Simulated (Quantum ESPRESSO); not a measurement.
# ErB2 under changes of volume

One of the cells (11.771 Å³/atom); the others are scaled copies at fixed shape and fractional positions:

```
Er B
1.0
     3.28000    0.00000    0.00000
    -1.64000    2.84056    0.00000
     0.00000    0.00000    3.79000
Er B
1 2
Direct
  0.00000 0.00000 0.00000
  0.66667 0.33333 0.50000
  0.33333 0.66667 0.50000
```

```yaml
Program: Quantum ESPRESSO 7.5
Functional: PBEsol
Potentials_or_basis: SSSP 1.3 efficiency PBE
Cutoff: 748 eV
Density_cutoff: 5987 eV
k_mesh: 9 × 9 × 7
Occupations: fermi-dirac, width 0.05 eV
Spin: collinear spin, ferromagnetic start
Starting_moments: "[3.0, 0.0, 0.0] μB"
```

| volume (Å³/atom) | energy over the lowest point (meV/atom) | pressure (GPa) | moment (μB per cell) |
| --- | --- | --- | --- |
| 11.064 | 2.21 | 3.1 | 2.73 |
| 11.300 | 0.00 | -0.4 | 2.72 |
| 11.535 | 2.76 | -3.6 | 2.71 |
| 11.771 | 10.01 | -6.5 | 2.70 |
| 12.006 | 21.35 | -9.1 | 2.69 |
| 12.241 | ? | ? | ? |
| 12.477 | 54.80 | -13.6 | 2.68 |

**Question.** What does the run at 12.241 Å³/atom give?

**Answer.** Energy over the lowest point 36.40 meV/atom; pressure -11.5 GPa; moment 2.69 μB per cell.

Worked out: A Birch-Murnaghan fit of order 3 (a polynomial in V^(-2/3)) to the other rows has its minimum at 11.28 Å³/atom with B0 = V·E''(V) = 163 GPa and B' = 3.7 at fixed shape and positions, which overstates the stiffness. It gives 36.35 meV/atom at 12.241 Å³/atom, against the run's 36.40, and -dE/dV = -11.4 GPa, against -11.5. A straight line through the other rows of the moment, of slope -0.0364 μB per Å³/atom, gives 2.69 μB, against the run's 2.69.

Energies are extrapolated to zero smearing.

Caveats: the potentials were made for another functional, which shifts forces and pressure; the magnetic or orbital state may not be the lowest; without U or exact exchange the f levels are misplaced, which can close gaps and shift moments and volumes.

Run times: 7 timed runs behind this (PBEsol single point; inputs of 3 atoms) took 41 to 54 s of wall time each (median 45 s), on 2 MPI ranks of AMD EPYC 9R45 (Zen 5). Launch command: `OMP_NUM_THREADS=1 mpirun -n 2 pw.x -nk 2 -in pw.in > pw.out`. The hosts were shared, so the times are rough.
